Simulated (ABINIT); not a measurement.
# InTe (Fm-3m) in ABINIT: notebook

The runs below take InTe through band structure, equation of state, with BP86, SOGGA, RPBE.

All numbers are computed with ABINIT 10.8.3 (patched build); they aren't measurements. Logs are shortened: lines on timing, memory, paths and dates and some standing lists are left out, and cuts for length are marked. The log counts tension as positive stress, the text compression.

## 1. The structure

The structure is cubic, space group Fm-3m (No. 225). The conventional cell has a = 6.160 Å, b = 6.160 Å, c = 6.160 Å, α = 90.00°, β = 90.00°, γ = 90.00°. Around Te (site symmetry m-3m) lie 6 In at 3.08 Å. In (site symmetry m-3m) has 6 Te at 3.08 Å as nearest neighbours.

## 2. Band structure, BP86, spin-orbit coupling, no magnetisation

File run.abi:

```
ndtset 2

pp_dirpath "./"
pseudos "Te.GGA_PBE-JTH.xml, In.GGA_PBE-JTH.xml"

acell 8.231227049 8.231227049 8.231227049
rprim
     0.0000000000     0.7071067812     0.7071067812
     0.7071067812     0.0000000000     0.7071067812
     0.7071067812     0.7071067812     0.0000000000
ntypat 2
znucl 52 49
natom 2
typat 1 2
xred
     0.5000000000     0.5000000000     0.5000000000
     0.0000000000     0.0000000000     0.0000000000

ecut 462.593566 eV
pawecutdg 34.0

ixc -106132

occopt 3
tsmear 0.05 eV

nspinor 2
nspden 1
pawspnorb 1

nstep 100

iomode 3
prtwf 0
prteig 0
prtebands 0
prtden1 1

kptopt1 4
ngkpt1 8 8 8
nshiftk1 1
shiftk1 0.0 0.0 0.0
nband1 28
tolvrs1 1.0e-9

iscf2 -2
getden2 1
nband2 36
nbdbuf2 2
tolwfr2 1.0e-12
kptopt2 -9
ndivsm2 8
prteig2 1
kptbounds2
     0.0000000000     0.0000000000     0.0000000000
     0.5000000000     0.0000000000     0.5000000000
     0.5000000000     0.2500000000     0.7500000000
     0.3750000000     0.3750000000     0.7500000000
     0.0000000000     0.0000000000     0.0000000000
     0.5000000000     0.5000000000     0.5000000000
     0.6250000000     0.2500000000     0.6250000000
     0.5000000000     0.2500000000     0.7500000000
     0.5000000000     0.5000000000     0.5000000000
     0.3750000000     0.3750000000     0.7500000000
```

Potentials or basis: JTH PAW PBE v2.0.

Command:

```bash
abinit run.abi > log 2>&1
```

run.abo:

```text
.Version 10.8.3 of ABINIT
 DATASET    1 : space group F4 3 2 (#209); Bravais cF (face-center cubic)
================================================================================
 Values of the parameters that define the memory need for DATASET  1.
     intxc =       0    ionmov =       0      iscf =      17    lmnmax =      18
     lnmax =       6     mgfft =      32  mpssoang =       3    mqgrid =    3001
     natom =       2  nloc_mem =       2    nspden =       1   nspinor =       2
    nsppol =       1      nsym =      24    n1xccc =       1    ntypat =       2
    occopt =       3   xclevel =       2
       mpw =        1363          nfft =       32768          nkpt =          32
 PAW method is used; the additional fine FFT grid is defined by:
   mgfftf=        45    nfftf =     91125
================================================================================
================================================================================

 DATASET    2 : space group F4 3 2 (#209); Bravais cF (face-center cubic)
================================================================================
 Values of the parameters that define the memory need for DATASET  2.
     intxc =       0    ionmov =       0      iscf =      -2    lmnmax =      18
     lnmax =       6     mgfft =      32  mpssoang =       3    mqgrid =    3001
     natom =       2  nloc_mem =       2    nspden =       1   nspinor =       2
    nsppol =       1      nsym =      24    n1xccc =       1    ntypat =       2
    occopt =       3   xclevel =       2
       mpw =        1363          nfft =       32768          nkpt =         139
 PAW method is used; the additional fine FFT grid is defined by:
   mgfftf=        45    nfftf =     91125
================================================================================
================================================================================

--------------------------------------------------------------------------------
------------- Echo of variables that govern the present computation ------------
--------------------------------------------------------------------------------
 -outvars: echo values of preprocessed input variables --------
            acell      8.2312270490E+00  8.2312270490E+00  8.2312270490E+00 Bohr
              amu      1.27600000E+02  1.14820000E+02
             ecut      1.70000000E+01 Hartree
           getden1          0
           getden2          1
             iscf1         17
             iscf2         -2
                       outvar_i_n : Printing only first  50 k-points.
              ixc     -106132
           jdtset        1    2
                       outvar_i_n : Printing only first  50 k-points.
           kptopt1          4
           kptopt2         -9
         kptrlatt        8    0    0      0    8    0      0    0    8
          kptrlen1     6.58498164E+01
          kptrlen2     3.00000000E+01
            natom           2
            nband1         28
            nband2         36
           nbdbuf1          0
           nbdbuf2          2
           ndtset           2
           ndivsm1          0
           ndivsm2          8
            ngfft          32      32      32
          ngfftdg          45      45      45
             nkpt1         32
             nkpt2        139
          nspinor           2
            nstep         100
             nsym          24
           ntypat           2
           occopt           3
        pawcpxocc           2
        pawecutdg      3.40000000E+01 Hartree
        pawspnorb           1
[... 256 lines left out ...]

 Fine grid specifications (used for densities):

 getcut: wavevector=  0.0000  0.0000  0.0000  ngfft=  45  45  45
         ecut(hartree)=     34.000   => boxcut(ratio)=   2.03650
--------------------------------------------------------------------------------

================================================================================
 Non-SCF case, kpt    1 (  0.00000  0.00000  0.00000), residuals and eigenvalues=
  5.23E-13  9.98E-13  5.08E-13  3.74E-13  9.32E-13  8.72E-13  5.51E-13  6.14E-13
  4.31E-13  9.46E-13  5.62E-13  9.37E-13  3.84E-13  8.82E-13  4.56E-13  6.98E-13
  3.00E-13  5.83E-13  5.16E-13  5.68E-13  4.51E-13  9.50E-13  6.45E-13  4.57E-13
  3.29E-13  5.84E-13  7.36E-13  7.75E-13  4.54E-13  3.57E-13  6.30E-13  7.89E-13
  9.66E-13  6.82E-13  7.08E-13  3.54E-13
 -6.0796E-01 -6.0796E-01 -6.0796E-01 -6.0796E-01 -5.7696E-01 -5.7696E-01
 -5.7696E-01 -5.7696E-01 -5.7639E-01 -5.7639E-01 -5.1349E-01 -5.1349E-01
 -1.3356E-01 -1.3356E-01 -1.3125E-01 -1.3125E-01 -9.8890E-02 -9.8890E-02
 -9.8890E-02 -9.8890E-02  1.3176E-01  1.3176E-01  1.5982E-01  1.5982E-01
  1.5982E-01  1.5982E-01  1.6100E-01  1.6100E-01  1.6100E-01  1.6100E-01
[... 1643 lines left out ...]
  1.7054E-01  1.7054E-01  1.9803E-01  1.9803E-01  2.9875E-01  2.9875E-01
  3.2016E-01  3.2016E-01  4.1241E-01  4.1241E-01  4.6324E-01  4.6327E-01
 Non-SCF case, kpt  139 (  0.37500  0.37500  0.75000), residuals and eigenvalues=
  2.39E-13  6.22E-13  9.22E-13  9.44E-13  4.71E-13  4.32E-13  1.86E-13  5.76E-13
  6.60E-13  7.54E-13  1.42E-13  7.61E-13  6.91E-13  6.55E-13  6.32E-13  5.12E-13
  6.97E-13  8.11E-13  3.24E-13  5.84E-13  5.49E-13  4.19E-13  1.89E-13  8.52E-13
  2.33E-13  9.86E-13  4.31E-13  5.35E-13  2.56E-13  8.19E-13  7.56E-13  5.63E-13
  4.86E-13  9.59E-13  1.41E-09  2.57E-07
 -6.0932E-01 -6.0932E-01 -6.0774E-01 -6.0774E-01 -5.7964E-01 -5.7964E-01
 -5.7694E-01 -5.7694E-01 -5.7537E-01 -5.7537E-01 -4.5062E-01 -4.5062E-01
 -2.6171E-01 -2.6171E-01 -2.2565E-01 -2.2565E-01 -1.5056E-01 -1.5056E-01
 -1.0207E-01 -1.0207E-01  1.0046E-01  1.0046E-01  1.2679E-01  1.2679E-01
  1.7037E-01  1.7037E-01  2.0282E-01  2.0282E-01  3.0479E-01  3.0479E-01
  3.2780E-01  3.2780E-01  4.1744E-01  4.1744E-01  4.5575E-01  4.5575E-01

--- !ResultsGS
iteration_state: {dtset: 2, }
comment   : Summary of ground state results
lattice_vectors:
- [  0.0000000,   5.8203565,   5.8203565, ]
- [  5.8203565,   0.0000000,   5.8203565, ]
- [  5.8203565,   5.8203565,   0.0000000, ]
lattice_lengths: [   8.23123,    8.23123,    8.23123, ]
lattice_angles: [ 60.000,  60.000,  60.000, ] # degrees, (23, 13, 12)
lattice_volume:   3.9434719E+02
convergence: {deltae:  0.000E+00, res2:  0.000E+00, residm:  9.994E-13, diffor:  0.000E+00, }
etotal    :  -6.64602119E+01
entropy   :   0.00000000E+00
fermie    :  -4.64648082E-02
cartesian_stress_tensor: null
pressure_GPa: null
xred      :
- [  5.0000E-01,   5.0000E-01,   5.0000E-01, Te]
- [  0.0000E+00,   0.0000E+00,   0.0000E+00, In]
cartesian_forces: null
force_length_stats: {min: null, max: null, mean: null, }
...

 Integrated electronic density in atomic spheres:
 ------------------------------------------------
 Atom  Sphere_radius  Integrated_density
    1        2.31107          3.12993409
    2        2.50645         11.11944871

================================================================================

 ----iterations are completed or convergence reached----

 Mean square residual over all n,k,spin=   57.217E-14; max=  99.941E-14
 reduced coordinates (array xred) for    2 atoms
       0.500000000000      0.500000000000      0.500000000000
       0.000000000000      0.000000000000      0.000000000000

 cartesian coordinates (angstrom) at end:
    1      3.07999999796203     3.07999999796203     3.07999999796203
    2      0.00000000000000     0.00000000000000     0.00000000000000
 length scales=  8.231227049000  8.231227049000  8.231227049000 bohr
              =  4.355777769144  4.355777769144  4.355777769144 angstroms
 Eigenvalues (hartree) for nkpt= 139  k points:
 kpt#   1, nband= 36, wtk=  1.00000, kpt=  0.0000  0.0000  0.0000 (reduced coord)
  -0.60796   -0.60796   -0.60796   -0.60796   -0.57696   -0.57696   -0.57696   -0.57696
  -0.57639   -0.57639   -0.51349   -0.51349   -0.13356   -0.13356   -0.13125   -0.13125
  -0.09889   -0.09889   -0.09889   -0.09889    0.13176    0.13176    0.15982    0.15982
   0.15982    0.15982    0.16100    0.16100    0.16100    0.16100    0.16252    0.16252
   0.23200    0.23200    0.25812    0.25812
 kpt#   2, nband= 36, wtk=  1.00000, kpt=  0.0217  0.0000  0.0217 (reduced coord)
  -0.60796   -0.60796   -0.60796   -0.60796   -0.57696   -0.57696   -0.57695   -0.57695
  -0.57639   -0.57639   -0.51330   -0.51330   -0.14071   -0.14071   -0.12698   -0.12698
  -0.09927   -0.09927   -0.09584   -0.09584    0.12975    0.12975    0.15512    0.15512
   0.15585    0.15585    0.15981    0.15981    0.16393    0.16393    0.16715    0.16715
   0.23424    0.23424    0.25843    0.25948
 kpt#   3, nband= 36, wtk=  1.00000, kpt=  0.0435  0.0000  0.0435 (reduced coord)
  -0.60794   -0.60794   -0.60793   -0.60793   -0.57696   -0.57696   -0.57693   -0.57693
  -0.57635   -0.57635   -0.51272   -0.51272   -0.15017   -0.15017   -0.12505   -0.12505
  -0.10039   -0.10039   -0.08779   -0.08779    0.12335    0.12335    0.14683    0.14683
   0.15213    0.15213    0.15528    0.15528    0.16943    0.16943    0.17429    0.17429
[... 803 lines left out ...]
   0.17137    0.17137    0.19388    0.19388    0.29442    0.29442    0.31033    0.31033
   0.41037    0.41037    0.46567    0.46568
 kpt# 138, nband= 36, wtk=  1.00000, kpt=  0.3839  0.3839  0.7321 (reduced coord)
  -0.60923   -0.60923   -0.60775   -0.60775   -0.57953   -0.57953   -0.57695   -0.57695
  -0.57540   -0.57540   -0.45148   -0.45148   -0.26591   -0.26591   -0.22197   -0.22197
  -0.14766   -0.14766   -0.09683   -0.09683    0.10050    0.10050    0.12060    0.12060
   0.17054    0.17054    0.19803    0.19803    0.29875    0.29875    0.32016    0.32016
   0.41241    0.41241    0.46324    0.46327
 kpt# 139, nband= 36, wtk=  1.00000, kpt=  0.3750  0.3750  0.7500 (reduced coord)
  -0.60932   -0.60932   -0.60774   -0.60774   -0.57964   -0.57964   -0.57694   -0.57694
  -0.57537   -0.57537   -0.45062   -0.45062   -0.26171   -0.26171   -0.22565   -0.22565
  -0.15056   -0.15056   -0.10207   -0.10207    0.10046    0.10046    0.12679    0.12679
   0.17037    0.17037    0.20282    0.20282    0.30479    0.30479    0.32780    0.32780
   0.41744    0.41744    0.45575    0.45575

== END DATASET(S) ==============================================================
================================================================================

 -outvars: echo values of variables after computation  --------
            acell      8.2312270490E+00  8.2312270490E+00  8.2312270490E+00 Bohr
           etotal1    -6.6460211940E+01
            fcart1    -0.0000000000E+00 -0.0000000000E+00 -0.0000000000E+00
                      -0.0000000000E+00 -0.0000000000E+00 -0.0000000000E+00
            rprim      0.0000000000E+00  7.0710678120E-01  7.0710678120E-01
                       7.0710678120E-01  0.0000000000E+00  7.0710678120E-01
                       7.0710678120E-01  7.0710678120E-01  0.0000000000E+00
           strten1    -1.0030352722E-04 -1.0030352722E-04 -1.0030352722E-04
                       0.0000000000E+00  0.0000000000E+00  0.0000000000E+00
           xangst      3.0799999980E+00  3.0799999980E+00  3.0799999980E+00
                       0.0000000000E+00  0.0000000000E+00  0.0000000000E+00
             xred      5.0000000000E-01  5.0000000000E-01  5.0000000000E-01
                       0.0000000000E+00  0.0000000000E+00  0.0000000000E+00
 Calculation completed.
```

It took 7.6 min on 1 thread of Arm Neoverse V1, shared host; peak memory 0.3 GiB.

What came out:

```yaml
Free_energy: -1808.4745 eV
Band_gap_on_the_k_mesh: none (metal or under the smearing width)
Valence_electrons_inside_the_program's_atomic_spheres: Te 3.13; In 11.12
```

Levels at the corners of the path, in eV from the Fermi level:
```tsv
point	band 17	band 18	band 19	band 20	band 21	band 22	band 23	band 24
Γ	-1.43	-1.43	-1.43	-1.43	4.85	4.85	5.61	5.61
X	-3.56	-3.56	-3.11	-3.11	2.84	2.84	6.51	6.51
W	-4.38	-4.38	0.21	0.21	2.52	2.52	5.28	5.28
K	-2.83	-2.83	-1.51	-1.51	4.00	4.00	4.71	4.71
Γ	-1.43	-1.43	-1.43	-1.43	4.85	4.85	5.61	5.61
L	-1.17	-1.17	1.06	1.06	1.76	1.76	2.02	2.02
U	-2.83	-2.83	-1.51	-1.51	4.00	4.00	4.71	4.71
W	-4.38	-4.38	0.21	0.21	2.52	2.52	5.28	5.28
L	-1.17	-1.17	1.06	1.06	1.76	1.76	2.02	2.02
K	-2.83	-2.83	-1.51	-1.51	4.00	4.00	4.71	4.71
```

Caveat: the cutoff is too short for stress, so the log's stress isn't used; the PAW data sets were made with another functional, which shifts forces and pressure a little.

## 3. Equation of state, SOGGA

File run.abi:

```
ndtset 7
getwfk -1
scalecart1 3*0.9795861087
scalecart2 3*0.9864848297
scalecart3 3*0.9932883884
scalecart4 3*1.0000000000
scalecart5 3*1.0066227096
scalecart6 3*1.0131594038
scalecart7 3*1.0196128224

pp_dirpath "./"
pseudos "Te.GGA_PBE-JTH.xml, In.GGA_PBE-JTH.xml"

acell 4.3557777721 4.3557777721 4.3557777721 Angstrom
rprim
     0.0000000000     0.7071067812     0.7071067812
     0.7071067812     0.0000000000     0.7071067812
     0.7071067812     0.7071067812     0.0000000000
ntypat 2
znucl 52 49
natom 2
typat 1 2
xred
     0.5000000000     0.5000000000     0.5000000000
     0.0000000000     0.0000000000     0.0000000000

ecut 17.0
pawecutdg 34.0

kptopt 1
ngkpt 8 8 8
nshiftk 1
shiftk 0.0 0.0 0.0

ixc -150130

nband 14
occopt 3
tsmear 0.00183747

nstep 100
tolvrs 1.0e-9

iomode 3
prtwf 1
prtden 0
prteig 0
prtebands 0
enunit 2
```

Potentials or basis: JTH PAW PBE v2.0.

Command:

```bash
abinit run.abi > log 2>&1
```

Wall time 2.4 min (1 thread of Arm Neoverse V1, shared host); peak memory 0.15 GiB.

Results (log left out):

```yaml
Equilibrium_volume: 28.75 Å³/atom
Bulk_modulus: 52 GPa
Pressure_derivative_of_the_bulk_modulus: "4.1 (rough: it moves with the points fitted)"
```

Energy against volume, from the lowest point:
```
volume (Å³/atom)  energy (meV/atom)
          27.465               9.91
          28.049               2.57
          28.634               0.00
          29.218               1.07
          29.802               5.63
          30.387              13.44
          30.971              24.22
```

Caveat: the cutoff is too short for stress, so the log's stress isn't used; pressures at fixed basis lie under the slope of the energies; the PAW data sets were made with another functional, which shifts forces and pressure a little. The run has no spin-orbit coupling, so splittings on Te are missing.

[end of part 1 of 2]
